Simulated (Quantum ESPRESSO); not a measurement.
**SnS: equation of state with LDA**

Crystal: SnS.

```
Sn S
1.0
     0.00000    2.90000    2.90000
     2.90000    0.00000    2.90000
     2.90000    2.90000    0.00000
Sn S
1 1
Direct
  0.50000 0.50000 0.50000
  0.00000 0.00000 0.00000
```

Measurements of this composition are mostly on another form, of space group No. 62.

```yaml
Program: Quantum ESPRESSO 7.5
Task: equation of state
Functional: LDA
Potentials_or_basis: GBRV 1.5 LDA
Cutoff: 925 eV
Density_cutoff: 7401 eV
k_mesh: 8 × 8 × 8
Occupations: fermi-dirac, width 0.05 eV
Spin: no spin polarisation
Form_of_the_LDA_correlation: PZ81
Mixing_beta: 0.5
Most_SCF_iterations: 120
SCF_threshold: 4e-10 Ry
```

* Equilibrium volume: 23.01 Å³/atom (rough: see the caveat)
* Bulk modulus: 66 GPa (rough)

Energy against volume, from the lowest point:
```
volume (Å³/atom)  energy (meV/atom)
          22.926               0.00
          23.413               1.30
          23.901               6.50
          24.389              15.20
          24.877              27.02
          25.365              41.66
          25.852              58.85
```

All runs of the series together: 3.4 min on 2 threads of Arm Neoverse V1, with other jobs on the host.

Caveat: the minimum lies near or beyond the end of the volumes run.
